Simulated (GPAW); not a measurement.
Here is a GPAW 26.7.0 calculation.

File run.py:

```python
from ase.dft.bandgap import bandgap
from ase.io import read, write
from ase.units import GPa
from gpaw import GPAW, PW

atoms = read('POSCAR')

calc = GPAW(mode=PW(600),
            xc='LDA',
            kpts={'size': (8, 8, 8), 'gamma': True},
            occupations={'name': 'fermi-dirac', 'width': 0.05},
            nbands=18,
            convergence={'density': 1e-05, 'energy': 1e-05},
            maxiter=150,
            txt='gpaw.txt')
atoms.calc = calc
energy = atoms.get_potential_energy()
forces = atoms.get_forces()
stress = atoms.get_stress()
calc.write('gs.gpw')
write('result.traj', atoms)
print(f'Energy: {energy:.6f} eV')
print('Forces (eV/A):')
print(forces.round(4))
print('Stress (GPa):', (stress / GPa).round(3))
print('Fermi level:', round(calc.get_fermi_level(), 4), 'eV')
print(f'Gap: {bandgap(calc)[0]:.4f} eV, direct: {bandgap(calc, direct=True)[0]:.4f} eV')

path = atoms.cell.bandpath('GXWKGLUWLK,UX', npoints=100, eps=1e-4)
bs_calc = calc.fixed_density(kpts=path, symmetry='off', nbands=30,
                             convergence={'bands': 'CBM+6.0', 'eigenstates': 1e-6}, txt='bands.txt')
bs = bs_calc.band_structure()
bs.write('bs.json')
print(f'Gap on the path: {bandgap(bs_calc)[0]:.4f} eV')
```

Contents of POSCAR:

```
HgS
1.0
    0.0000000000      2.9258500000      2.9258500000
    2.9258500000      0.0000000000      2.9258500000
    2.9258500000      2.9258500000      0.0000000000
Hg S
1 1
Direct
    0.0000000000      0.0000000000      0.0000000000
    0.7500000000      0.7500000000      0.7500000000
```

Potentials or basis: the program's PAW data sets (release 1.2.1) made for this functional, pw.

Command:

```bash
$ OMP_NUM_THREADS=1 python run.py
```

**Question.** Predict the pressure.

**Answer.** -0.9 GPa.

**Question.** What does it give for the band gap along the path?

**Answer.** None (metal or under the smearing width).

Levels at the corners of the path, in eV from the Fermi level:
```
point  band 9  band 10  band 11  band 12  band 13  band 14  band 15  band 16
    Γ   -6.40    -0.64    -0.06    -0.06    -0.06     5.80     5.80     5.80
    X   -5.96    -4.98    -2.43    -2.43     3.12     3.13     8.18    10.00
    W   -5.61    -5.26    -2.95    -2.45     3.77     5.05     6.49     7.54
    K   -5.74    -5.22    -3.01    -1.98     3.21     4.48     7.79     8.31
    Γ   -6.40    -0.64    -0.06    -0.06    -0.06     5.80     5.80     5.80
    L   -5.98    -5.64    -1.05    -1.05     1.44     6.54     6.54     6.63
    U   -5.74    -5.22    -3.01    -1.98     3.21     4.48     7.79     8.31
    W   -5.61    -5.26    -2.95    -2.45     3.77     5.05     6.49     7.54
    L   -5.98    -5.64    -1.05    -1.05     1.44     6.54     6.54     6.63
    K   -5.74    -5.22    -3.01    -1.98     3.21     4.48     7.79     8.31
    U   -5.74    -5.22    -3.01    -1.98     3.21     4.48     7.79     8.31
    X   -5.96    -4.98    -2.43    -2.43     3.12     3.13     8.18    10.00
```

Caveat: spin-orbit coupling is left out, which moves the levels of the heavy elements.

The LDA band structure behind this (2 atoms in its input) needed 61 s on one thread of Arm Neoverse V1. The host was shared with other jobs.
